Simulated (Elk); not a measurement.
## BeSe in Elk: the effect of functional

BeSe:

```
Se Be
1.0
     0.00000    2.53500    2.53500
     2.53500    0.00000    2.53500
     2.53500    2.53500    0.00000
Se Be
1 1
Cartesian
  3.8025 3.8025 3.8025
  0.0000 0.0000 0.0000
```

Alike in all runs:

```yaml
Program: Elk 11.2.3 (patched build)
Task: band structure
Potentials_or_basis: APW+lo
rgkmax: 8
k_mesh: 9 × 9 × 9
Occupations: fermi-dirac, width 0.05 eV
Spin: no spin polarisation
```

```csv
functional,gap on the mesh (eV)
PBE,2.62
LDA,2.47
PBEsol,2.48
TB-mBJ,?
```

Problem. What does the run with functional TB-mBJ give?

Solution. gap on the mesh 3.52 eV.

Caveats: some core charge leaks from the spheres; the mesh misses the band edges, which the band path finds closer together (some runs); this is a model potential without an energy functional, so only levels have meaning (some runs).

Run times: 4 timed runs behind this (inputs of 2 atoms) needed 31 s to 1.7 min of wall time each, on 2 threads of Arm Neoverse V1. The hosts were shared, so the times are rough.
